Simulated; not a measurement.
# CsI under changes of volume

One of the cells (59.551 Å³/atom); the others are scaled copies at fixed shape and fractional positions:

```
CELL_PARAMETERS angstrom
0.00000 3.90508 3.90508
3.90508 0.00000 3.90508
3.90508 3.90508 0.00000
ATOMIC_POSITIONS crystal
Cs 0.00000 0.00000 0.00000
I 0.50000 0.50000 0.50000
```

The cell comes from a database or a generator and needn't be the stable form of this composition.

- Program: an electronic-structure code
- Functional: PBE
- Potentials or basis: all-electron LAPW, scalar-relativistic
- Cutoff: 101 eV (chosen from the basis error)
- Basis error allowed: 0.0005 eV/atom
- k mesh: 6 × 6 × 6
- Occupations: fermi-dirac, width 0.05 eV
- Spin: no spin polarisation

```tsv
volume (Å³/atom)	energy over the lowest point (meV/atom)	pressure (GPa)	gap on the mesh (eV)
55.978	10.66	0.8	4.04
57.169	5.63	0.6	3.99
58.360	2.29	0.3	3.95
59.551	0.48	0.2	3.90
60.742	0.00	0.0	3.86
61.933	0.72	-0.2	3.82
63.124	?	?	?
```

Task: What does the run at 63.124 Å³/atom give?

Result: Energy over the lowest point 2.48 meV/atom; pressure -0.3 GPa; gap on the mesh 3.79 eV.

Worked out: A Birch-Murnaghan fit of order 3 (a polynomial in V^(-2/3)) to the other rows has its minimum at 60.60 Å³/atom with B0 = V·E''(V) = 8.3 GPa and B' = 5.0. It gives 2.50 meV/atom at 63.124 Å³/atom, against the run's 2.48, and -dE/dV = -0.3 GPa, against -0.3. A straight line through the other rows of the gap, of slope -2.18 eV per unit of ln V (its deformation potential), extrapolates to 3.78 eV, against the run's 3.79.

Energies are extrapolated to zero smearing.

Caveats: spin-orbit coupling is left out, which moves the levels of the heavy elements.

Cost: 7 timed runs behind this (PBE single point; inputs of 2 atoms) took 8.4 to 10 s of wall time each (median 9.2 s), on one thread of Intel Xeon Platinum 8488C (Sapphire Rapids). Launch command: `dft run input.yaml --threads 1 --pin off --max-ram 2560MiB --backend cpu --events-out ev --progress --plain --runs-dir out`. The hosts were shared, so the times are rough. The program was a development build.
